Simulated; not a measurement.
Ca3BiN (Pm-3m) from a database of computed structures, relaxed with r2SCAN, was run under altered settings. All numbers are computed, without spin polarisation but where a row says otherwise.

```yaml
crystal:
  lattice:
    - [4.88588, 0.00000, 0.00000]
    - [0.00000, 4.88588, 0.00000]
    - [0.00000, 0.00000, 4.88588]
  atoms:
    - { symbol: Ca, position: [0.50000, 0.00000, 0.50000] }
    - { symbol: Ca, position: [0.00000, 0.50000, 0.50000] }
    - { symbol: Ca, position: [0.50000, 0.50000, 0.00000] }
    - { symbol: Bi, position: [0.00000, 0.00000, 0.00000] }
    - { symbol: N, position: [0.50000, 0.50000, 0.50000] }
```

The base run's other keys:
```yaml
kpoints:
  mp_grid: { grid: [4, 4, 4] }
hamiltonian:
  xc: pbesol
scf:
  occupations: { method: fixed }
  n_extra_bands: 5
```

It takes 6 iterations with 2301 plane waves at 420 eV and 10 k points, and leaves a mean stress of -1.40 GPa. The gap over this mesh is 0.347 eV. It ran on 4 threads of Arm Neoverse N1, on a shared host.

Outcomes, with energy and stress as changes against the base:

| setting | outcome | ΔF (meV/atom) | Δ mean stress (GPa) | gap on the mesh (eV) | iterations | wall time |
| --- | --- | --- | --- | --- | --- | --- |
| scf.occupations: gaussian 0.05 | converged | 0.0 | 0.00 | 0.347 | 7 | 1.6 s |
| scf.occupations: methfessel_paxton 0.05 | converged | 0.0 | 0.00 | 0.347 | 7 | 1.6 s |
| kpoints.mp_grid.grid: [3, 3, 3] | converged | +17.5 | +0.10 | 0.335 | 7 | 1 s |
| basis.ecutwfc: 900 | converged | -1.4 | 0.00 | 0.347 | 7 | 3.4 s |
| scf.occupations: gaussian 0.2 | converged | -0.2 | -0.02 | 0.352 | 7 | 1.6 s |
| scf.mixing.ndim: 1 | converged | 0.0 | 0.00 | 0.347 | 19 | 2.4 s |
| scf.occupations: gaussian 0.5 | converged | -2.5 | -0.04 | – | 8 | 1.6 s |
| scf.mixing.preconditioner: kerker | converged | 0.0 | 0.00 | 0.347 | 7 | 1.6 s |
| basis.ecutwfc: 750 | converged | -1.3 | 0.00 | 0.347 | 7 | 2.9 s |
| scf.mixing.ndim: 30 | converged | 0.0 | 0.00 | 0.347 | 6 | 1.6 s |
| scf.occupations: cold 0.05 | converged | 0.0 | 0.00 | 0.347 | 7 | 1.6 s |
| hamiltonian.dispersion: d2 | refused | – | – | – | – | 0.03 s |
| scf.mixing.beta: 0.005 | converged | 0.0 | 0.00 | 0.347 | 13 | 4.1 s |

A dash marks a value that wasn't obtained or can't be compared. Stress is positive in compression. The base took 1.6 s.

- kpoints.mp_grid.grid: [3, 3, 3]. The free energy moves by +17.5 meV an atom, the mean stress by +0.10 GPa and the gap on the mesh by -0.012 eV (to 0.335). The mesh is too coarse.
- basis.ecutwfc: 900. 7123 plane waves in place of 2301. The free energy moves by -1.4 meV an atom, the mean stress by 0.00 GPa and the gap on the mesh by 0.000 eV (to 0.347). The base cutoff was converged to that degree.
- scf.occupations: gaussian 0.5. The term −TS is -6.2 meV an atom. The width begins to be felt.
- basis.ecutwfc: 750. 5449 plane waves in place of 2301. The free energy moves by -1.3 meV an atom, the mean stress by 0.00 GPa and the gap on the mesh by 0.000 eV (to 0.347). The base cutoff was converged to that degree.
- hamiltonian.dispersion: d2. The program doesn't start. Error: YAML parse error: line 16 column 15: hamiltonian.dispersion: `d2` is not `none`, `rvv10`, `d3bj`, `d3bjatm`, `d4` or a map `{method: …, s8: …, a1: …, a2_bohr: …}` (numbers without units, a2 in bohr) or `{method: …, functional: …}`

Within 1 meV an atom, 0.1 GPa and 0.005 eV of the base stay: scf.occupations: gaussian 0.05; scf.occupations: methfessel_paxton 0.05; scf.occupations: gaussian 0.2; scf.mixing.ndim: 1; scf.mixing.preconditioner: kerker; scf.mixing.ndim: 30; scf.occupations: cold 0.05; scf.mixing.beta: 0.005.

Spin-orbit coupling is left out; in compounds of Pb, Bi, Tl or Hg it can lower a gap by up to about 1 eV, split its edges or invert the bands.
